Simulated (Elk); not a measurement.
An Elk run on YbO with settings drawn from a wide range, so not all are converged; totals and levels move with the basis, and no second program has checked them. Theory: DFT, PBEsol, all-electron APW+lo, Dirac cores, scalar-relativistic bands in Elk 11.2.3 with local patches. Elk's input is in atomic units.

Command: `OMP_NUM_THREADS=1 elk` The run took about 730 s on 1 thread of a shared machine.

```
tasks
  0
  110
  115
  195

xctype
  22

rgkmax
  9

gmaxvr
  18

lmaxapw
  8

lmaxo
  7

lmaxi
  3

nrmtscf
  2

nempty
  12

epspot
  1e-06

epsengy
  0.0001

maxscl
  100

swidth
  0.001

stype
  3

lradstp
  4

mixtype
  1

hmaxvr
  4

tforce
  .false.

sppath
  './'

avec
  0.00000000000 4.56121453084 4.56121453084
  4.56121453084 0.00000000000 4.56121453084
  4.56121453084 4.56121453084 0.00000000000

atoms
  2
  'Yb.in'
  1
  0.000000000000 0.000000000000 0.000000000000   0.000 0.000 0.000
  'O.in'
  1
  0.500000000000 0.500000000000 0.500000000000   0.000 0.000 0.000

ngridk
  12 12 12
```

Muffin-tin radii in the species files: O 1.40, Yb 2.18 bohr.

The geometry is COD entry 9008772, unchecked; take it as a test cell. The listed cell was then made from it by scaling, straining or moving an atom.

What does the run give?

It did not converge (100 SCF iterations).
```
Warning(linengy): could not find 4 linearisation energies in s.c. loop 11
Warning(linengy): could not find 4 linearisation energies in s.c. loop 12
Warning(linengy): could not find 4 linearisation energies in s.c. loop 13
Warning(linengy): could not find 4 linearisation energies in s.c. loop 14
Warning(linengy): could not find 4 linearisation energies in s.c. loop 15
```
